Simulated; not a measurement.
The system is Co3Mo.

```
CELL_PARAMETERS angstrom
3.56267 0.00000 0.00000
0.00000 3.56267 0.00000
0.00000 0.00000 3.56267
ATOMIC_POSITIONS crystal
Mo 0.00000 0.00000 0.00000
Co 0.00000 0.50000 0.50000
Co 0.50000 0.00000 0.50000
Co 0.50000 0.50000 0.00000
```

The cell comes from a database or a generator and needn't be the stable form of this composition.

```yaml
Program: an electronic-structure code
Task: single point
Functional: PBEsol
Potentials_or_basis: built-in PAW
Cutoff: "420 eV (not typed: the program's choice for these potentials)"
k_mesh: 8 × 8 × 8
Occupations: fermi-dirac, width 0.05 eV
Spin: collinear spin, ferromagnetic start
Starting_moments: "[1.0, 2.0, 2.0, 2.0] μB"
```

On this cell: pressure -4.8 GPa; largest force zero by symmetry; net moment 0.50 μB per cell; site moments Mo -0.08; Co +0.21 μB; band gap on the k mesh none (metal or under the smearing width).

The same run follows on a disturbed copy (atoms moved at random, drawn with an rms of 0.05 Å):

```
Mo Co
1.0
     3.56267    0.00000    0.00000
     0.00000    3.56267    0.00000
     0.00000    0.00000    3.56267
Mo Co
1 3
Direct
  0.99406 0.00028 0.99226
  0.99937 0.51320 0.49962
  0.50086 0.99535 0.48657
  0.49657 0.51219 0.99258
```

Task: What does the disturbed cell give?

Result: The energy (extrapolated to zero smearing) moves by +6.4 meV/atom; pressure -4.3 GPa; largest force 0.517 eV/Å; net moment 0.51 μB per cell; site moments Mo -0.08; Co +0.22 μB; band gap on the k mesh none (metal or under the smearing width).

Forces in eV/Å, atoms in the order of the input:
```
Mo   0.117  0.230  0.018
Co  -0.038 -0.363 -0.229
Co  -0.110  0.463  0.201
Co   0.031 -0.330  0.009
```

Stress tensor (GPa, compression positive):
```
-4.30 -0.02  0.01
-0.02 -4.31  0.30
 0.01  0.30 -4.24
```

Caveats: the PAW data sets come from PBE, with cores solved anew for the run's functional, which leaves a small shift of forces and pressure; the starting moments weren't kept.

Of two timed runs behind this (PBEsol single point; inputs of 4 atoms), the shorter needed 28 s of wall time and the longer 5.4 min, on one thread of Intel Xeon at 2.3 GHz. Launch command: `dft run input.yaml --threads 1 --pin off --max-ram 3584MiB --backend cpu --events-out ev --progress --plain --runs-dir out`. The hosts were shared with other jobs. The program was a development build.
